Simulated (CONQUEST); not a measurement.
Crystal: TiPbO3.

```
CELL_PARAMETERS angstrom
3.96905 0.00000 0.00000
0.00000 3.96905 0.00000
0.00000 0.00000 3.96905
ATOMIC_POSITIONS crystal
Pb 0.99525 0.99342 0.99252
Ti 0.51467 0.50385 0.49605
O 0.50395 0.50593 0.00423
O 0.98980 0.49524 0.49741
O 0.50542 0.99824 0.49560
```

The cell comes from a database or a generator and needn't be the stable form of this composition.

The cell isn't the ideal one: atoms moved at random, drawn with an rms of 0.05 Å.

Base run:

```yaml
Program: CONQUEST 1.3
Functional: PBE
Potentials_or_basis: PseudoDojo NC PBE, DZP, multi-site functions of range 6.5 bohr, grid cutoff 150 Ha
k_mesh: 7 × 7 × 7
Occupations: fermi-dirac, width 0.05 eV
Spin: no spin polarisation
```

Its results: band gap on the k mesh 1.75 eV, indirect (least direct gap 1.76 eV); pressure 1.7 GPa; largest force 0.625 eV/Å.

Q: The run is repeated on the same cell with these changes: potentials or basis from PseudoDojo NC PBE, DZP, multi-site functions of range 6.5 bohr, grid cutoff 150 Ha to PseudoDojo NC PBE, DZP, multi-site functions of range 10 bohr, grid cutoff 150 Ha. What comes out?

A: Band gap on the k mesh 1.81 eV, indirect (least direct gap 1.84 eV); pressure 1.7 GPa; largest force 0.508 eV/Å.

Caveats: multi-site functions contract the basis, which raises the energy a little and makes forces and stress less exact; spin-orbit coupling is left out, which as a rule narrows the gap of such compounds by several tenths of an eV; an odd mesh through Γ misses points on the zone boundary, where band edges often lie; the basis of atomic orbitals isn't converged, which shifts pressures, moduli and gaps.

Of two timed runs behind this (PBE single point), the shorter took 3.5 min of wall time and the longer 8.6 min, on one thread of Intel Xeon Platinum 8375C (Ice Lake). Launch command: `OMP_NUM_THREADS=1 Conquest`. The hosts were shared with other jobs, which can slow a run.
